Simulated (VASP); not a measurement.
# CaO2 (I4/mmm) in VASP: reference runs

How does CaO2 come out in PBE? The cell is run as given and disturbed.

Everything below comes from runs of VASP 6.6.1. Logs are shortened: lines on timing, memory, paths and dates and some standing lists are left out, and cuts for length are marked.

**1. Starting point**

The structure is tetragonal, space group I4/mmm (No. 139). The conventional cell has a = 3.280 Å, b = 3.280 Å, c = 6.715 Å, α = 90.00°, β = 90.00°, γ = 90.00°. Ca (site symmetry 4/mmm) is surrounded by 10 O at 2.44 to 2.61 Å. Around O (site symmetry 4mm) lie 1 O at 1.50 Å.

The cell comes from a database or a generator and needn't be the stable form of this composition.

**2. Single point, PBE**

File INCAR:

```
ALGO = Normal ; EDIFF = 1E-7
ENCUT = 520 ; GGA = PE
ISIF = 2 ; ISMEAR = -1
LASPH = True ; LCHARG = True
LELF = True ; LREAL = False
LVHAR = True ; LWAVE = False
NBANDS = 18 ; NELM = 100
PREC = Accurate ; SIGMA = 0.05
```

File KPOINTS:

```
k-points
0
Gamma
  11 11 11
```

File POSCAR:

```
CaO2
1.0
   -1.6401221511      1.6401221511      3.3575684600
    1.6401221511     -1.6401221511      3.3575684600
    1.6401221511      1.6401221511     -3.3575684600
Ca O
1 2
Direct
    0.5000000000      0.5000000000      0.0000000000
    0.1120490200      0.1120490200      0.0000000000
    0.8879509800      0.8879509800      0.0000000000
```

Potentials or basis: VASP PAW PBE potentials, release 64 (Ca_sv, O).

Run with:

```
> cat potpaw_PBE.64/Ca_sv/POTCAR potpaw_PBE.64/O/POTCAR > POTCAR
> mpirun -np 1 vasp_std > vasp.out
```

OUTCAR:

```text
EDIFF = 1E-7
   ENCUT = 520
   GGA = PE
   ISIF = 2
   ISMEAR = -1
   LASPH = True
   LREAL = False
   NELM = 100
   PREC = Accurate

 ion  position               nearest neighbor table
   1  0.500  0.500  0.000-   2 2.44   2 2.44   2 2.44   3 2.44   2 2.44   3 2.44   3 2.44   3 2.44

   2  0.112  0.112  0.000-   3 1.50   1 2.44   1 2.44   1 2.44   1 2.44
   3  0.888  0.888  0.000-   2 1.50   1 2.44   1 2.44   1 2.44   1 2.44

  LATTYP: Found a body centered tetragonal cell.
 ALAT       =     3.2802443022
 C/A-ratio  =     2.0471453652

  Lattice vectors:

 A1 = (  -1.6401221511,   1.6401221511,   3.3575684600)
 A2 = (   1.6401221511,  -1.6401221511,   3.3575684600)
 A3 = (   1.6401221511,   1.6401221511,  -3.3575684600)

Analysis of symmetry for initial positions (statically):
=====================================================================
 Subroutine PRICEL returns:
 Original cell was already a primitive cell.

 Routine SETGRP: Setting up the symmetry group for a
 body centered tetragonal supercell.

 Subroutine GETGRP returns: Found 16 space group operations
 (whereof 16 operations were pure point group operations)
 out of a pool of 16 trial point group operations.

The static configuration has the point symmetry D_4h.

Analysis of symmetry for dynamics (positions and initial velocities):
=====================================================================
 Subroutine PRICEL returns:
 Original cell was already a primitive cell.

 Routine SETGRP: Setting up the symmetry group for a
 body centered tetragonal supercell.

 Subroutine GETGRP returns: Found 16 space group operations
 (whereof 16 operations were pure point group operations)
 out of a pool of 16 trial point group operations.

The dynamic configuration has the point symmetry D_4h.

 Subroutine INISYM returns: Found 16 space group operations
 (whereof 16 operations are pure point group operations),
 and found     1 'primitive' translations

----------------------------------------------------------------------------------------

                                     Primitive cell

  volume of cell :      36.1274

[... 84 lines left out ...]
   ISPIN  =      1    spin polarized calculation?
   LNONCOLLINEAR =      F non collinear calculations
   LSORBIT =      F    spin-orbit coupling
   LASPH  =      T    aspherical Exc in radial PAW
   ENCUT  =  520.0 eV  38.22 Ry    6.18 a.u.   7.59  7.59  7.59*2*pi/ulx,y,z
   NELM   =    100;   NELMIN=  2; NELMDL= -5     # of ELM steps
   EDIFF  = 0.1E-06   stopping-criterion for ELM
   LREAL  =      F    real-space projection
   EDIFFG = 0.1E-05   stopping-criterion for IOM
   NSW    =      0    number of steps for IOM
   IBRION =     -1    ionic relax: 0-MD 1-quasi-New 2-CG
   NFREE  =      0    steps in history (QN), initial steepest desc. (CG)
   ISIF   =      2    stress and relaxation
   ISYM   =      2    0-nonsym 1-usesym 2-fastsym
   POTIM  = 0.5000    time-step for ionic-motion
   TEBEG  =    0.0;   TEEND  =   0.0 temperature during run
   PSTRESS=    0.0 pullay stress
   NELECT =      22.0000    total number of electrons
   NUPDOWN=      -1.0000    fix difference up-down
   EMIN   =  10.00;   EMAX   =-10.00  energy-range for DOS
   EFERMI =   0.00;   METHOD = LEGACY
   ISMEAR =    -1;   SIGMA  =   0.05  broadening in eV -4-tet -1-fermi 0-gaus
   EFERMI_NEDOS =   21; number of points for ismear=-14 and -15
   IALGO  =     38    algorithm
   IMIX   =      4    mixing-type and parameters
     AMIX     =   0.40;   BMIX     =  1.00
     AMIX_MAG =   1.60;   BMIX_MAG =  1.00
  volume/ion in A,a.u.               =      12.04        81.27
  Fermi-wavevector in a.u.,A,eV,Ry     =   1.387618  2.622218 26.197802  1.925484
  Thomas-Fermi vector in A             =   2.511822
   LORBIT       =      0    0 simple, 1 ext, 2 COOP (PROOUT), +10 PAW based schemes
   GGA     = PE    functional components
   LHFCALC =     F    Hartree Fock is set to
   AEXX    =    0.0000 exact exchange contribution
   IVDW    =     0    specifies the selected vdW correction
   LEPSILON=     F    determine dielectric tensor
   LRPA    =     F    only Hartree local field effects (RPA)
 non-spin polarized calculation
  energy-cutoff  :      520.00
  volume of cell :       36.13
 maximum number of plane-waves:       990
   NGX = 15   NGY = 15   NGZ = 15

 number of electron      22.0000000 magnetization

 Free energy of the ion-electron system (eV)
  ---------------------------------------------------
  ext. energy  EPLUGINS =         0.00000000
  ---------------------------------------------------
  free energy    TOTEN  =       -17.49235342 eV

  energy without entropy =      -17.49235342  energy(sigma->0) =      -17.49235342

 E-fermi :   4.2934     XC(G=0): -10.5691

 val. band max:        3.2165736961   @ k =  -0.3636   0.3636   0.3636
 cond. band min:       6.1167956194   @ k =  -0.3636  -0.3636   0.3636
 fundamental gap:      2.9002219233
 Fermi energy:         4.2933879906

 k-point     1 :       0.0000    0.0000    0.0000
  band No.  band energies     occupation
      1     -35.8092      2.00000
      2     -17.9242      2.00000
      3     -16.7505      2.00000
      4     -16.6809      2.00000
      5     -16.6809      2.00000
      6     -11.1117      2.00000
[... 481 lines left out ...]
      5     -16.0665      2.00000
      6     -11.2229      2.00000
[... 10 lines left out ...]
     17      10.9467      0.00000
     18      11.7733      0.00000

 [... further k-points ...]

------------------------ aborting loop because EDIFF is reached ----------------------------------------

  FORCE on cell =-STRESS in cart. coord.  units (eV):
  Direction    XX          YY          ZZ          XY          YZ          ZX
  --------------------------------------------------------------------------------------
  -------------------------------------------------------------------------------------
  Total        0.6601424      0.6601424      0.9817403      0.0000000     -0.0000000      0.0000000
  in kB       29.2759480     29.2759480     43.5381482      0.0000000     -0.0000000      0.0000000
  external PRESSURE =      34.0300148 kB  Pullay stress =       0.0000000 kB

 VOLUME and BASIS-vectors are now :
 -----------------------------------------------------------------------------
  energy-cutoff  :      520.00
  volume of cell :       36.13
      direct lattice vectors                 reciprocal lattice vectors
    -1.640122151  1.640122151  3.357568460     0.000000000  0.304855342  0.148917291
     1.640122151 -1.640122151  3.357568460     0.304855342  0.000000000  0.148917291
     1.640122151  1.640122151 -3.357568460     0.304855342  0.304855342  0.000000000

 POSITION                                       TOTAL-FORCE (eV/Angst)
 -----------------------------------------------------------------------------------
      0.00000      0.00000      3.35757         0.000000      0.000000      0.000000
      0.00000      0.00000      0.75242        -0.000000     -0.000000      0.115682
      0.00000      0.00000      5.96271         0.000000      0.000000     -0.115682
 -----------------------------------------------------------------------------------
    total drift:                                0.000000      0.000000      0.000000

  FREE ENERGIE OF THE ION-ELECTRON SYSTEM (eV)
  ---------------------------------------------------
  free  energy   TOTEN  =       -17.4923534185 eV

  energy  without entropy=      -17.4923534185  energy(sigma->0) =      -17.49235342
```

stdout:

```text
POSCAR found type information on POSCAR CaO
 POSCAR found :  2 types and       3 ions
 scaLAPACK will be used
 LDA part: xc-table for (Slater+PW92), standard interpolation
 POSCAR, INCAR and KPOINTS ok, starting setup
 FFT: planning ... GRIDC
 FFT: planning ... GRID_SOFT
 FFT: planning ... GRID
 WAVECAR not read
 entering main loop
```

It took 94 s on 1 thread of Intel Xeon Platinum 8488C (Sapphire Rapids), shared host; peak memory 0.22 GiB.

What came out:

* Free energy: -17.4924 eV
* Pressure: 3.4 GPa
* Largest force: 0.116 eV/Å
* Band gap on the k mesh: 2.90 eV, indirect (least direct gap 3.07 eV)

Forces in eV/Å, atoms in the order of the input:
```
Ca   0.000  0.000  0.000
O    0.000  0.000  0.116
O    0.000  0.000 -0.116
```

Levels at points of the mesh, in eV from the valence-band top:
| k point | band 7 | band 8 | band 9 | band 10 | band 11 | band 12 | band 13 | band 14 | band 15 | band 16 |
| --- | --- | --- | --- | --- | --- | --- | --- | --- | --- | --- |
| (0.00, 0.00, 0.00) | -6.66 | -3.38 | -3.38 | -1.13 | -1.13 | 3.75 | 4.55 | 5.75 | 6.95 | 7.01 |

Caveat: an odd mesh through Γ misses points on the zone boundary, where band edges often lie. Expect the measured gap to be larger: semilocal functionals such as PBE lack the derivative discontinuity.

**3. Single point, PBE (atoms moved at random, drawn with an rms of 0.05 Å)**

File INCAR:

```
PREC     = Accurate       # precision mode
ENCUT    = 520            # plane-wave cutoff, eV
EDIFF    = 1E-7           # SCF threshold, eV
ISMEAR   = -1             # smearing method
SIGMA    = 0.05           # smearing width, eV
LREAL    = F              # projectors in reciprocal space
LASPH    = T              # aspherical terms in the spheres
NELM     = 80             # most SCF steps
ALGO     = Normal         # electronic algorithm
ISIF     = 2              # what is computed and relaxed
LWAVE    = F              # write WAVECAR
LCHARG   = T              # write CHGCAR
GGA      = PE             # functional
LELF     = T              # ELF
LVHAR    = T            
NBANDS   = 18             # bands
```

File KPOINTS:

```
regular mesh
0
Gamma
  11 11 11
```

File POSCAR:

```
CaO2
1.0
   -1.6401221511      1.6401221511      3.3575684600
    1.6401221511     -1.6401221511      3.3575684600
    1.6401221511      1.6401221511     -3.3575684600
Ca O
1 2
Direct
    0.5139270000      0.4950050000      0.0051440000
    0.1128860000      0.1086200000     -0.0054830000
    0.8950680000      0.8861550000      0.0129350000
```

Potentials or basis: VASP PAW PBE potentials, release 64 (Ca_sv, O).

Run with:

```
> cat potpaw_PBE.64/Ca_sv/POTCAR potpaw_PBE.64/O/POTCAR > POTCAR
> mpirun -np 1 vasp_std > vasp.out
```

It took 6.5 min on 1 thread of Intel Xeon Platinum 8488C (Sapphire Rapids), shared host; peak memory 0.5 GiB.

Results (log left out):

```
Free energy            : -17.4800 eV
Pressure               : 2.0 GPa
Largest force          : 0.710 eV/Å
Band gap on the k mesh : 2.59 eV, indirect (least direct gap 2.73 eV)
```

Forces in eV/Å, atoms in the order of the input:
```
Ca   0.067 -0.097 -0.029
O   -0.037  0.053 -0.678
O   -0.030  0.044  0.707
```

Stress tensor (GPa, compression positive):
```
 3.07 -0.01  0.12
-0.01  3.06  0.24
 0.12  0.24 -0.10
```

Levels at points of the mesh, in eV from the valence-band top:
```
           k point  band 7  band 8  band 9  band 10  band 11  band 12  band 13  band 14  band 15  band 16
(0.00, 0.00, 0.00)   -6.47   -3.10   -3.10    -1.15    -1.15     3.89     4.12     5.86     7.15     7.17
```

Caveat: an odd mesh through Γ misses points on the zone boundary, where band edges often lie.
